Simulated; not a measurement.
Relaxing Zr2Ga

Theory: DFT PBE, scalar-relativistic, plane waves, PAW.

The start is a database structure of Zr2Ga, space group I4/mcm (No. 140).

Input of the last, converged step (default PAW datasets):

```yaml
crystal:
  lattice:
    - [-3.354, 3.354, 2.7185]
    - [3.354, -3.354, 2.7185]
    - [3.354, 3.354, -2.7185]
  atoms:
    - { symbol: Zr, position: [0.1543, 0.6543, 0.8086] }
    - { symbol: Zr, position: [0.6543, 0.8457, 0.5] }
    - { symbol: Zr, position: [0.8457, 0.3457, 0.1914] }
    - { symbol: Zr, position: [0.3457, 0.1543, 0.5] }
    - { symbol: Ga, position: [0.75, 0.75, 0.0] }
    - { symbol: Ga, position: [0.25, 0.25, 0.0] }
basis:
  ecutwfc: 420
kpoints:
  mp_grid: { grid: [10, 10, 10] }
hamiltonian:
  xc: pbe
scf:
  occupations: { method: gaussian, width: 0.1 }
output:
  forces: true
  stress: true
  eigenvalues: true
relax:
  adjacent_minimum: "off"
  f_tol: 0.01
  max_steps: 80
  cell: { stress_tol: 0.05 }
```

Launched as:

```bash
dft run input.yaml --threads 1 --pin off --max-ram 2560MiB --backend cpu --events-out ev --progress --plain --runs-dir out
```

It took 2.4 min on 1 thread of Arm Neoverse V1, with other jobs on the host, peak memory 0.68 GiB.

End of the output:

```
SCF converged after 9 iterations
Free energy (F): -24304.225051 eV
Harris-Foulkes:  -24304.225051 eV  (|F-HF|=3.64e-12)
Internal energy: -24304.198001 eV  (E = F + TS)
E sigma→0 (E₀):  -24304.211526 eV
Entropy (-TS):   -0.027050 eV (-4.508 meV/atom)
Fermi energy:    13.084000 eV
--- Per-component energies (eV) ---
  E_band       = -373.640609
  E_kinetic    = 1563.375387
  E_local      = -6150.205682  (includes V_loc(G=0)·N_el)
  E_nonlocal   = 1162.061563
  E_hartree    = 2532.527868
  E_xc         = -787.660212
  E_vxc        = -883.345387  (∫ρ·V_xc dr)
  E_paw        = -15785.874078  (= ΣΔE_a)
  E_vpaw       = -1130.582117  (= ΣTr[D̂ρ^β])
  E_aug_tail   = -0.000109  (compensation charges beyond the density's cutoff)
  E_ewald      = -6838.422738
  E_smearing   = -0.027050  (= −TS)
  E_closure    =  0.000000  (closes the sum)
  Σ components = -24304.225051   (vs F -24304.225051, Δ=0.00e0)
--- Forces (eV/Å), atoms counted from 1 ---
  atom   1  Zr    -0.00071987    -0.00071987     0.00000000
  atom   2  Zr     0.00071987    -0.00071987     0.00000000
  atom   3  Zr     0.00071987     0.00071987     0.00000000
  atom   4  Zr    -0.00071987     0.00071987     0.00000000
  atom   5  Ga     0.00000000     0.00000000     0.00000000
  atom   6  Ga     0.00000000     0.00000000     0.00000000
  max |Σ_I F_I| component: 1.73e-18 eV/Å
--- Stress (GPa, compression-positive) ---
       -0.015197       0.000000       0.000000
        0.000000      -0.015197       0.000000
        0.000000       0.000000      -0.008045
  P = ⅓ Tr σ = -0.0128 GPa (-0.128 kbar)
--- Relaxed structure (3 steps of the walk, 2 accepted, 1 SCFs on fresh bases) ---
  F+E_penalty+E_count = -24304.22505092 eV   max|allowed force component| = 7.199e-4 eV/Å   (the final SCF, on the basis selected at the relaxed cell)
  cell:  # Å, volume = 122.9083 Å³
    - [-3.358254, 3.358254, 2.724547]
    - [3.358254, -3.358254, 2.724547]
    - [3.358254, 3.358254, -2.724547]
  atoms:
    - { symbol: Zr, position: [0.153799, 0.653799, 0.807597] }
    - { symbol: Zr, position: [0.653799, 0.846201, 0.5] }
    - { symbol: Zr, position: [0.846201, 0.346201, 0.192403] }
    - { symbol: Zr, position: [0.346201, 0.153799, 0.5] }
    - { symbol: Ga, position: [0.750000, 0.750000, 0.000000] }
    - { symbol: Ga, position: [0.250000, 0.250000, 0.000000] }
```

Absolute energies hang on the potentials; compare differences alone.

The result has space group I4/mcm (No. 140). Zr has 4 Ga at 2.89 Å, 1 Zr at 2.92 Å, 6 Zr at 3.28–3.42 Å and 4 Zr at 3.60 Å; Ga has 2 Ga at 2.72 Å and 8 Zr at 2.89 Å.

Against the elements it lies at -0.47 eV/atom. Energies over the elements count from the elements' standard structures at the same level, with no empirical corrections.

The k mesh leaves about 4 meV/atom of noise in metals.

Symmetry constrained the relaxation, so the result can be a saddle point.